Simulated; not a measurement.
Runs of the program on In2Pt (Damiaoite). Symmetry: Fm-3m, No. 225, cubic system. The conventional cell has a = 6.364 Å, b = 6.364 Å, c = 6.364 Å, α = 90.00°, β = 90.00°, γ = 90.00°. Pt (site symmetry m-3m) is surrounded by 8 In at 2.76 Å. In (site symmetry -43m) has 4 Pt at 2.76 Å as nearest neighbours.

| task | level | spin | cell | k mesh | smearing | points for each segment of the path | gap on the mesh (eV) | pressure (GPa) |
| --- | --- | --- | --- | --- | --- | --- | --- | --- |
| band structure | PBE | off | as given | 7 × 7 × 7 | fermi-dirac 0.05 eV | 14 | none | 5.6 |
| single point | PBE | off | as given | 7 × 7 × 7 | gaussian 0.011 eV | - | none | 5.6 |
| band structure | PBE | SOC, no magnetisation | as given | 5 × 5 × 5 | fermi-dirac 0.05 eV | 14 | none | (a) |
| band structure | LDA | off | as given | 7 × 7 × 7 | fermi-dirac 0.05 eV | 14 | none | -2.6 |
| relaxation of cell and atoms | LDA | off | relaxed | 7 × 7 × 7 | fermi-dirac 0.05 eV | - | none | 0.0 |

Alike in all rows: potentials or basis built-in PAW; cutoff (eV) 420.

Q: Fill in the values left out.

A: (a) 5.4.

Caveats: spin-orbit coupling is left out, which moves the levels of the heavy elements (some runs); the PAW data sets come from PBE, with cores solved anew for the run's functional, which leaves a small shift of forces and pressure (some runs); the plane-wave basis is chosen anew once the cell has moved, so the energies of steps on either side of that aren't comparable (some runs).

A k mesh can miss the band edges, and rows without SOC leave out spin-orbit coupling on In, Pt.

A gap of «none» marks a metal or a gap under the smearing width.

Wall times with 3 atoms in the input: PBE single point, 1.5 s; PBE band structure, 5.4 s; LDA band structure, 5.5 s; LDA cell relaxation, 7.1 s; PBE band structure with spin-orbit coupling, 65 s. They ran on one thread of Intel Xeon at 2.3 GHz. Launch command: `dft run input.yaml --threads 1 --pin off --max-ram 3584MiB --backend cpu --events-out ev --progress --plain --runs-dir out`. The times give a sense of scale, and aren't a controlled comparison. The hosts were shared, so the times are rough. The program was a development build.
